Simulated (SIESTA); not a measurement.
The system is Sn2Ir.

```
Ir Sn
1.0
     0.00000    3.16900    3.16900
     3.16900    0.00000    3.16900
     3.16900    3.16900    0.00000
Ir Sn
1 2
Direct
  0.00000 0.00000 0.00000
  0.75000 0.75000 0.75000
  0.25000 0.25000 0.25000
```

| Item | Value |
| --- | --- |
| Program | SIESTA 5.4.2 |
| Task | single point |
| Functional | PBE |
| Potentials or basis | PseudoDojo 0.4 standard (PBE files) |
| Basis | DZP (energy shift 0.003 Ry; two zetas on semicore shells) |
| Grid cutoff | 800 Ry |
| Energy shift | 0.003 Ry |
| k mesh | 7 × 7 × 7 |
| Occupations | fermi-dirac, width 0.05 eV |
| Spin | no spin polarisation |

On this cell: pressure 7.7 GPa; largest force zero by symmetry; band gap on the k mesh none (metal or under the smearing width).

The same run follows on a disturbed copy (atoms moved at random, drawn with an rms of 0.05 Å):

```
CELL_PARAMETERS angstrom
0.00000 3.16900 3.16900
3.16900 0.00000 3.16900
3.16900 3.16900 0.00000
ATOMIC_POSITIONS crystal
Ir 0.98567 0.01274 0.99549
Sn 0.75928 0.74769 0.73620
Sn 0.24717 0.25754 0.24594
```

**Question.** What does the disturbed cell give?

**Answer.** The energy (extrapolated to zero smearing) moves by +11.5 meV/atom; pressure 8.0 GPa; largest force 0.651 eV/Å; band gap on the k mesh none (metal or under the smearing width).

Forces in eV/Å, atoms in the order of the input:
```
Ir  -0.469  0.398  0.186
Sn   0.603 -0.225 -0.096
Sn  -0.134 -0.174 -0.090
```

Stress tensor (GPa, compression positive):
```
 8.08 -0.07  0.05
-0.07  7.91 -1.25
 0.05 -1.25  7.97
```

Caveats: short orbitals over semicore shells can move pressures by several GPa; the valence orbitals were made in a potential fitted to the semicore shell under them, which widens gaps by tenths of an eV or more; the basis of atomic orbitals isn't converged, which shifts pressures, moduli and gaps.

Of two timed runs behind this (PBE single point; inputs of 3 atoms), the shorter took 85 s of wall time and the longer 90 s, on one thread of Arm Neoverse V2. Launch command of the longer: `siesta Sn2Ir.fdf > Sn2Ir.out 2>&1`. The hosts were shared with other jobs.
